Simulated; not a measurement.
## ZrRh, one cell by several methods

```
Zr Rh
1.0
     3.24558    0.00000    0.00000
     0.00000    3.24558    0.00000
     0.00000    0.00000    3.29500
Zr Rh
1 1
Direct
  0.50000 0.50000 0.50000
  0.00000 0.00000 0.00000
```

Atoms are numbered in the order listed.

The cell is COD entry 1523579, as deposited and not checked against the literature; nothing was relaxed. The listed cell was then made from it by scaling, straining or moving an atom.

Spin polarisation is left out, and whether a magnetic state lies lower isn't shown here.

Levels of theory: DFT, PBE, PAW with the program's default frozen-core files, scalar-relativistic; DFT, PBE, all-electron LAPW, scalar-relativistic.

For PAW: a Γ-centred 11×11×11 k mesh, Fermi–Dirac smearing of 0.05 eV, cutoff 420 eV, no spin polarisation. LAPW targets a basis error of 1 meV/atom. The runs share mesh, smearing and spin set-up. Plane-wave (PAW) pressures include the program's estimate of the Pulay term.

Stress and pressure are positive in compression.

The change that made this cell: x and y strained by -1.5 %, z held.

PAW results:

```
       quantity   PAW
 pressure (GPa)  5.35
stress xx (GPa)  5.40
stress zz (GPa)  5.25
```

(1) What does LAPW (all electrons) give for the same quantities?

## Answers

(1) 
| quantity | LAPW |
| --- | --- |
| pressure (GPa) | 5.35 |
| stress xx (GPa) | 5.40 |
| stress zz (GPa) | 5.25 |

Cost: of two timed runs behind this (inputs of 2 atoms), the shorter needed 7.3 s of wall time and the longer 42 s, on one thread of Arm Neoverse V1. Launch command: `dft run input.yaml --threads 1 --pin off --max-ram 2048MiB --backend cpu --events-out ev --progress --plain --runs-dir out`. The hosts were shared, and the program was a development build.
